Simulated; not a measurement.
Crystal: Fe2O3.

```
Fe O
1.0
     4.36155   -2.51777    0.00000
     4.36155    2.51777    0.00000
    -2.90627    0.00000    4.58386
Fe O
4 6
Direct
  0.85527 0.35527 0.06581
  0.64473 0.14473 0.43419
  0.14473 0.64473 0.93419
  0.35527 0.85527 0.56581
  0.75700 0.94500 0.75200
  0.05500 0.24300 0.74800
  0.24300 0.05500 0.24800
  0.94500 0.75700 0.25200
  0.44100 0.55900 0.75000
  0.55900 0.44100 0.25000
```

A run of the program on this cell left the log below. Logs are shortened: lines on timing, memory, paths and dates and some standing lists are left out, and cuts for length are marked.

```text
Warning: RAYON_NUM_THREADS=4 ignored (pool sized by the plan → 4); use --threads N
Engine: dft, aarch64-unknown-linux-gnu
Pseudopotentials: kind: paw
Pseudopotential: Fe, paw, valence charge 16, recommended cutoff 420 eV (normal), Fe.paw
Pseudopotential: O, paw, valence charge 6, recommended cutoff 420 eV (normal), O.paw
Functional definition: PBEsol
  exchange = pbesol_x
  correlation = pbesol_c
Crystal: 10 atoms, lattice volume = 100.674 Å³
Basis set: ecut = 420 eV, 1935 PW (Γ), exchange–correlation on 72×72×80 points (8 copies of the dense FFT grid, shifted against one another)
Bands: 60, of which v1, the nominal top of the filled ones, is band 50 counted from 1 (49 counted from 0)
Symmetry: 4 space group operations
Space group: C2/c (ITA 15), of the structure as read, at distance tolerance 4.7e-5 Å
k-points: 88 of 294
Non-local potential: Fe, projectors of the file, l = 0: 3, l = 1: 2, l = 2: 3, l = 3: 1
[... 39 lines left out ...]
  E_ewald      = -10365.103438
  E_core_change = 0.928534  (= ΣΔE_core)
  E_smearing   = -0.144186  (= −TS)
  E_closure    = 0.000000  (closes the sum)
  Σ components = -21155.141288   (vs F -21155.141288, Δ=0.00e0)
--- Forces (eV/Å), atoms counted from 1 ---
  atom   1  Fe    -0.02517649     0.01203495    -0.60601382
  atom   2  Fe     0.02517649     0.01203495     0.60601382
  atom   3  Fe     0.02517649    -0.01203495     0.60601382
  atom   4  Fe    -0.02517649    -0.01203495    -0.60601382
  atom   5  O     -0.46751151     0.10000826    -0.10766210
  atom   6  O      0.46751151     0.10000826     0.10766210
  atom   7  O      0.46751151    -0.10000826     0.10766210
  atom   8  O     -0.46751151    -0.10000826    -0.10766210
  atom   9  O      0.00000000     0.12809536     0.00000000
  atom  10  O      0.00000000    -0.12809536     0.00000000
  max |Σ_I F_I| component: 2.78e-17 eV/Å
--- Stress (GPa, compression-positive) ---
      -37.583759       0.000000      -0.270541
        0.000000     -37.102838       0.000000
       -0.270536       0.000000     -30.537539
  P = ⅓ Tr σ = -35.0747 GPa (-350.747 kbar)
--- Band table (eV; the first three rows and the last of 88) ---
  k-point 0: bands = ["-76.0140", "-76.0109", "-76.0092", "-76.0067", "-42.2462", "-42.2411", "-42.2241", "-42.2139", "-42.2129", "-42.2074", "-42.1987", "-42.1941", "-42.1877", "-42.1851", "-42.1713", "-42.1711", "-8.9478", "-7.4485", "-7.3577", "-7.3437", "-7.3249", "-7.3165", "3.6882", "4.6582", "4.7072", "4.7308", "4.8186", "4.9222", "5.5757", "5.8117", "5.9002", "6.1452", "6.2133", "6.4835", "7.0160", "7.3078", "7.3253", "8.1153", "8.1319", "8.1642", "9.9813", "9.9997", "10.0031", "10.2933", "10.3289", "10.3316", "10.3514", "10.4049", "10.9817", "11.1214", "11.1771", "11.1777", "11.6745", "11.6890", "11.8324", "11.8772", "12.6763", "12.7847", "13.1765", "13.2302"]
  k-point 1: bands = ["-76.0138", "-76.0111", "-76.0090", "-76.0068", "-42.2450", "-42.2404", "-42.2245", "-42.2167", "-42.2115", "-42.2077", "-42.1986", "-42.1945", "-42.1872", "-42.1848", "-42.1713", "-42.1712", "-8.8616", "-7.5683", "-7.3576", "-7.3470", "-7.3228", "-7.3165", "3.9152", "4.6519", "4.7427", "4.7431", "4.9198", "4.9875", "5.4181", "5.7207", "5.7958", "6.1969", "6.2519", "6.6348", "6.9697", "7.2106", "7.2537", "7.8717", "8.1064", "8.1758", "10.0633", "10.0651", "10.0680", "10.2483", "10.2810", "10.3567", "10.3644", "10.4199", "10.9392", "11.0509", "11.0986", "11.1005", "11.6570", "11.6904", "11.9620", "11.9793", "12.6331", "12.7284", "13.1205", "13.1691"]
  k-point 2: bands = ["-76.0133", "-76.0118", "-76.0085", "-76.0073", "-42.2422", "-42.2393", "-42.2251", "-42.2210", "-42.2104", "-42.2084", "-42.1981", "-42.1957", "-42.1859", "-42.1845", "-42.1716", "-42.1715", "-8.6179", "-7.8764", "-7.3571", "-7.3523", "-7.3202", "-7.3177", "4.4495", "4.7930", "4.8489", "4.8590", "5.0615", "5.0853", "5.1126", "5.6395", "5.6543", "6.0829", "6.1289", "6.4966", "6.9632", "7.2590", "7.3413", "7.5222", "7.9354", "8.0196", "10.2018", "10.2177", "10.2358", "10.2407", "10.2504", "10.3755", "10.4096", "10.4530", "10.8436", "10.9063", "10.9232", "10.9472", "11.7168", "11.7695", "12.0667", "12.0967", "12.5992", "12.6416", "12.9682", "13.0024"]
  k-point 87: bands = ["-76.0115", "-76.0115", "-76.0089", "-76.0089", "-42.2416", "-42.2416", "-42.2229", "-42.2229", "-42.2100", "-42.2100", "-42.1921", "-42.1921", "-42.1866", "-42.1866", "-42.1737", "-42.1737", "-8.1419", "-8.1419", "-7.4620", "-7.4620", "-7.3330", "-7.3330", "4.0802", "4.0802", "4.7203", "4.7203", "5.2268", "5.2268", "5.5690", "5.5690", "6.0849", "6.0849", "6.6509", "6.6509", "7.0063", "7.0063", "7.4330", "7.4330", "8.0606", "8.0606", "9.7395", "9.7395", "10.4010", "10.4010", "10.5652", "10.5652", "10.6646", "10.6646", "10.7094", "10.7094", "10.8265", "10.8265", "11.8893", "11.8893", "12.2734", "12.2734", "12.4460", "12.4460", "12.7212", "12.7212"]
```

**Question.** What input gives this log?

**Answer.** Single point with PBEsol, no spin polarisation. The files as run (others can give the same):

input.yaml
```yaml
crystal:
  lattice:
    - [4.3615533019, -2.51777, 0.0]
    - [4.3615533019, 2.51777, 0.0]
    - [-2.9062744645, 0.0, 4.5838597777]
  atoms:
    - { symbol: Fe, position: [0.85527, 0.35527, 0.06581] }
    - { symbol: Fe, position: [0.64473, 0.14473, 0.43419] }
    - { symbol: Fe, position: [0.14473, 0.64473, 0.93419] }
    - { symbol: Fe, position: [0.35527, 0.85527, 0.56581] }
    - { symbol: O, position: [0.757, 0.945, 0.752] }
    - { symbol: O, position: [0.055, 0.243, 0.748] }
    - { symbol: O, position: [0.243, 0.055, 0.248] }
    - { symbol: O, position: [0.945, 0.757, 0.252] }
    - { symbol: O, position: [0.441, 0.559, 0.75] }
    - { symbol: O, position: [0.559, 0.441, 0.25] }
hamiltonian:
  xc: pbesol
  pseudopotentials: { kind: paw }
kpoints:
  mp_grid: { grid: [7, 7, 6] }
scf:
  occupations: { method: fermi_dirac, width: 0.05 }
output:
  forces: true
  stress: true
  eigenvalues: true
```

Potentials or basis: built-in PAW.
Command:
```bash
$ dft run input.yaml --threads 4 --pin off --max-ram 11264MiB --backend cpu --events-out ev --progress --plain --runs-dir out
```

Caveat: the pressure on the cell as given is tens of GPa; the pressure holds a Pulay correction of +0.8 GPa for the finite cutoff; the run has no spin polarisation; semilocal functionals often make such compounds metallic where correlation or magnetic order opens a gap, which also shifts bond lengths; the PAW data sets come from PBE, with cores solved anew for the run's functional, which leaves a small shift of forces and pressure.

Timing: the PBEsol single point behind this (10 atoms in its input) needed 7.9 s of wall time on 4 threads of Arm Neoverse V2, with a peak memory of 0.7 GiB. The host was shared, so the time is rough. The program was a development build.
